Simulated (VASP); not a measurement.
# CoTe2 in VASP: notebook, part 2 of 2

VASP 6.6.1. Earlier steps stand in the parts before.

### 6 Single point, PBE, collinear spin, ferromagnetic start

This run uses another cell than the first one, of 71.93 Å³/atom, 1.395 times its volume.

File INCAR:

```
PREC = Accurate
ENCUT = 460
EDIFF = 1E-7
ISMEAR = 1
SIGMA = 0.1
LREAL = False
LASPH = True
NELM = 120
ALGO = Normal
ISIF = 2
LWAVE = False
LCHARG = False
ISPIN = 2
MAGMOM = 0 0 2
LORBIT = 11
LMAXMIX = 4
LDIPOL = True
IDIPOL = 3
DIPOL = 0.5 0.5 0.500
GGA = PE
NBANDS = 22
LVHAR = True
LVACPOTAV = True
```

File KPOINTS:

```
Automatic mesh
0
Gamma
  13 13 1
```

File POSCAR:

```
CoTe2
1.0
    3.7573615700      0.0000000000      0.0000000000
   -1.8786807800      3.2539705700      0.0000000000
    0.0000000000      0.0000000000     17.6493181298
Te Co
2 1
Direct
    0.6666666667      0.3333333333      0.4249455953
    0.3333333333      0.6666666667      0.5750544047
    0.0000000000      0.0000000000      0.5000000000
```

Potentials or basis: VASP PAW PBE potentials, release 64 (Te, Co).

Started as:

```bash
> cat potpaw_PBE.64/Te/POTCAR potpaw_PBE.64/Co/POTCAR > POTCAR
> mpirun -np 1 vasp_std > vasp.out
```

OUTCAR:

```text
PREC = Accurate
   ENCUT = 460
   EDIFF = 1E-7
   ISMEAR = 1
   LREAL = False
   LASPH = True
   NELM = 120
   ISIF = 2
   ISPIN = 2
   LORBIT = 11
   GGA = PE

 Found     21 irreducible k-points:

 Following reciprocal coordinates:
            Coordinates               Weight
  0.000000  0.000000  0.000000      1.000000
  0.076923  0.000000  0.000000      6.000000
  0.153846 -0.000000  0.000000      6.000000
  0.230769 -0.000000  0.000000      6.000000
  0.307692 -0.000000  0.000000      6.000000
  0.384615 -0.000000  0.000000      6.000000
[... 399 lines left out ...]
  energy-cutoff  :      460.00
  volume of cell :      215.79
      direct lattice vectors                 reciprocal lattice vectors
     3.757361570  0.000000000  0.000000000     0.266144203  0.153658427  0.000000000
    -1.878680780  3.253970570  0.000000000     0.000000000  0.307316854  0.000000000
     0.000000000  0.000000000 17.649318130     0.000000000  0.000000000  0.056659413

 POSITION                                       TOTAL-FORCE (eV/Angst)
 -----------------------------------------------------------------------------------
      1.87868      1.08466      7.50000         0.000000      0.000000     -0.165070
      0.00000      2.16931     10.14932        -0.000000     -0.000000      0.165070
      0.00000      0.00000      8.82466        -0.000000      0.000000      0.000000
 -----------------------------------------------------------------------------------
    total drift:                               -0.000000      0.000000      0.000000

  FREE ENERGIE OF THE ION-ELECTRON SYSTEM (eV)
  ---------------------------------------------------
  free  energy   TOTEN  =       -13.6586719510 eV

  energy  without entropy=      -13.6526056745  energy(sigma->0) =      -13.65664986

 vacuum level on the upper side and lower side of the slab         3.979         3.979

 total charge

# of ion       s       p       d       tot
------------------------------------------
    1        1.388   1.903   0.058   3.349
    2        1.388   1.903   0.058   3.349
    3        0.424   0.487   7.464   8.375
--------------------------------------------------
tot          3.200   4.293   7.580  15.074

 magnetization (x)

# of ion       s       p       d       tot
------------------------------------------
    1        0.000   0.000   0.000   0.000
    2        0.000   0.000   0.000   0.000
    3       -0.000   0.000   0.000   0.000
--------------------------------------------------
tot          0.000   0.000   0.000   0.000
```

OSZICAR:

```text
N       E                     dE             d eps       ncg     rms          rms(c)
DAV:   1     0.118382628029E+03    0.11838E+03   -0.64429E+03  1848   0.636E+02
DAV:   2    -0.355595862139E+01   -0.12194E+03   -0.11453E+03  2152   0.158E+02
DAV:   3    -0.140452891836E+02   -0.10489E+02   -0.10287E+02  2328   0.515E+01
[... 24 lines left out ...]
DAV:  28    -0.136586639607E+02   -0.11911E-04   -0.10246E-06  2022   0.321E-03    0.247E-03
DAV:  29    -0.136586654882E+02   -0.15275E-05   -0.89070E-08  1876   0.201E-03    0.149E-03
DAV:  30    -0.136586688729E+02   -0.33847E-05   -0.98182E-08  1682   0.224E-03    0.860E-04
DAV:  31    -0.136586719226E+02   -0.30497E-05   -0.15232E-07  1770   0.177E-03    0.550E-04
DAV:  32    -0.136586720477E+02   -0.12515E-06   -0.16663E-08  1882   0.766E-04    0.324E-04
DAV:  33    -0.136586719510E+02    0.96764E-07   -0.30081E-09  1780   0.326E-04
   1 F= -.13658672E+02 E0= -.13656650E+02  d E =-.606628E-02  mag=     0.0002
```

stdout:

```text
POSCAR found type information on POSCAR TeCo
 POSCAR found :  2 types and       3 ions
 scaLAPACK will be used
 LDA part: xc-table for (Slater+PW92), standard interpolation
 POSCAR, INCAR and KPOINTS ok, starting setup
 FFT: planning ... GRIDC
 FFT: planning ... GRID_SOFT
 FFT: planning ... GRID
 WAVECAR not read
 entering main loop
 -----------------------------------------------------------------------------
|                                                                             |
|           W    W    AA    RRRRR   N    N  II  N    N   GGGG   !!!           |
|           W    W   A  A   R    R  NN   N  II  NN   N  G    G  !!!           |
|           W    W  A    A  R    R  N N  N  II  N N  N  G       !!!           |
|           W WW W  AAAAAA  RRRRR   N  N N  II  N  N N  G  GGG   !            |
|           WW  WW  A    A  R   R   N   NN  II  N   NN  G    G                |
|           W    W  A    A  R    R  N    N  II  N    N   GGGG   !!!           |
|                                                                             |
|     Did not find any points to average over, which means that no vacuum     |
|     field-free region was found. Please increase the size of  your cell     |
|     in the dimension of the dipole correction to obtain accurate            |
|     workfunction values.                                                    |
|                                                                             |
 -----------------------------------------------------------------------------
```

Run time: 3 min. Hardware: 1 thread of Intel Xeon 6975P-C (Granite Rapids), shared host; peak memory 0.45 GiB.

The run converged, but some of its settings lie outside the range that counts as converged, so its numbers aren't taken as properties of the slab.

What came out:

```yaml
Free_energy: -13.6587 eV
Largest_force: 0.165 eV/Å
Band_gap_on_the_k_mesh: none (metal or under the smearing width)
Net_moment: 0.00 μB per cell
Valence_electrons_inside_the_program's_atomic_spheres: Te 3.35; Co 8.38
Work_function_of_the_upper_face: 4.69 eV
Work_function_of_the_lower_face: 4.69 eV
```

Caveat: the starting moments collapsed, and a magnetic state may lie lower.
